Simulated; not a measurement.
## GdCo5, one cell by several methods

```
Gd Co
1.0
     4.96300    0.00000    0.00000
    -2.48150    4.29808    0.00000
     0.00000    0.00000    3.97300
Gd Co
1 5
Direct
  0.00000 0.00000 0.00000
  0.50000 0.00000 0.50000
  0.50000 0.50000 0.50000
  0.00000 0.50000 0.50000
  0.33333 0.66667 0.00000
  0.66667 0.33333 0.00000
```

Atom numbers follow the list: Gd1, Co2, Co3, Co4, Co5, Co6.

The conventional cell has a = 4.963 Å, b = 4.963 Å, c = 3.973 Å, α = 90.00°, β = 90.00°, γ = 120.00°. Gd (atom 1) has 18 Co at 2.87 to 3.18 Å as nearest neighbours. Around Co (atom 2) lie 8 Co at 2.45 to 2.48 Å. Co (atom 5) is surrounded by 6 Co at 2.45 Å.

The cell is COD entry 1540134, as deposited and not checked against the literature; nothing was relaxed.

Where the f shell is localised, expect the real compound to differ from this run without U.

Other magnetic orders may lie lower; this is the state that the run reached.

No spin–orbit coupling, which matters for the heavy atoms here.

Levels of theory: DFT, PBE, PAW with the program's default frozen-core files, scalar-relativistic; DFT, PBE, all-electron PAW with datasets made for the crystal, scalar-relativistic; DFT, PBE, all-electron LAPW, scalar-relativistic.

For PAW: a Γ-centred 7×7×7 k mesh, Fermi–Dirac smearing of 0.08 eV, cutoff 420 eV, spin-polarised from start moments Gd1 7, Co2 2, Co3 2, Co4 2, Co5 2, Co6 2 μB. The crystal-made all-electron datasets (AE datasets) take a cutoff of 320 eV at this cell. LAPW targets a basis error of 1 meV/atom. The runs share mesh, smearing and spin set-up. Plane-wave (PAW) pressures include the program's estimate of the Pulay term.

Stress and pressure are positive in compression.

Levels count from the Fermi level.

```json
{"quantity": "pressure (GPa)", "PAW": "-2.01", "AE datasets": "-2.04", "LAPW": "-2.04"}
{"quantity": "stress xx (GPa)", "PAW": "-1.69", "AE datasets": "-1.70", "LAPW": "-1.70"}
{"quantity": "stress zz (GPa)", "PAW": "-2.64", "AE datasets": "-2.71", "LAPW": "-2.71"}
{"quantity": "moment of the cell (μB)", "PAW": "-0.202", "AE datasets": "-0.206", "LAPW": "-0.206"}
{"quantity": "highest filled spin-up level at A (eV)", "PAW": "-0.424", "AE datasets": "-0.428", "LAPW": "-0.428"}
{"quantity": "lowest empty spin-up level at A (eV)", "PAW": "0.069", "AE datasets": "0.068", "LAPW": "0.068"}
{"quantity": "highest filled spin-up level at M (eV)", "PAW": "-0.010", "AE datasets": "-0.001", "LAPW": "-0.001"}
{"quantity": "lowest empty spin-up level at M (eV)", "PAW": "0.009", "AE datasets": "0.011", "LAPW": "0.011"}
{"quantity": "highest filled spin-up level at H (eV)", "PAW": "-0.019", "AE datasets": "-0.021", "LAPW": "-0.021"}
{"quantity": "lowest empty spin-up level at H (eV)", "PAW": "0.113", "AE datasets": "0.109", "LAPW": "0.110"}
```

PAW's pressure differs from the LAPW value by +0.03 GPa. Datasets made for the crystal and LAPW share parts of one code, so their agreement isn't an independent check.

Timing: 3 timed runs behind this (inputs of 6 atoms) took 76 s to 4.4 min of wall time each, on 2 threads (processor not recorded). The program was a development build.
